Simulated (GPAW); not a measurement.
The system is SbAs.

```
Sb As
1.0
     2.03271    1.17359    3.71659
    -2.03271    1.17359    3.71659
     0.00000   -2.34718    3.71659
Sb As
1 1
Cartesian
  0.0000 0.0000 8.5954
  0.0000 0.0000 2.5544
```

The cell is a database's computed one.

| Item | Value |
| --- | --- |
| Program | GPAW 26.7.0 |
| Task | relaxation of cell and atoms |
| Functional | PBEsol |
| Potentials or basis | PAW data sets generated in the run's folder for this functional |
| Cutoff | 600 eV |
| Basis | pw |
| k mesh | 8 × 8 × 8 |
| Occupations | fermi-dirac, width 0.05 eV |
| Spin | no spin polarisation |

At the start: pressure -1.9 GPa; volume 26.60 Å³/atom.

**Question.** How do energy, volume and symmetry change on relaxing?

**Answer.** Over 10 steps the energy falls by 15.5 meV/atom and the volume is 24.96 Å³/atom (-6.2 %); space group R3m (No. 160, to 0.05 Å).

The path:
| step | energy change (eV) | largest force (eV/Å) | pressure (GPa) | volume (Å³) |
| --- | --- | --- | --- | --- |
| 1 | 0.0000 | 0.0985 | -1.88 | 53.20 |
| 2 | -0.0042 | 0.1228 | -1.55 | 52.84 |
| 3 | -0.0169 | 0.2333 | 0.54 | 50.72 |
| 4 | -0.0189 | 0.2014 | 0.56 | 50.56 |
| 5 | -0.0264 | 0.0264 | 0.19 | 49.94 |
| 6 | -0.0270 | 0.0604 | 0.05 | 49.93 |
| 7 | -0.0281 | 0.0944 | -0.12 | 49.92 |
| 8 | -0.0296 | 0.1006 | -0.25 | 49.92 |
| 9 | -0.0306 | 0.0617 | -0.22 | 49.92 |
| 10 | -0.0311 | 0.0147 | -0.07 | 49.91 |

Final structure:
```
Sb As
1.0
     2.02888    1.17138    3.50043
    -2.02888    1.17138    3.50043
     0.00000   -2.34275    3.50043
Sb As
1 1
Cartesian
  0.0000 0.0000 8.0480
  0.0000 0.0000 2.4533
```

Caveat: the real-space grid changes only in steps as the cell moves.

Time and hardware: the PBEsol cell relaxation behind this (2 atoms in its input) needed 5.8 min of wall time on one thread of Arm Neoverse V1. The host was shared with other jobs, which can slow a run.
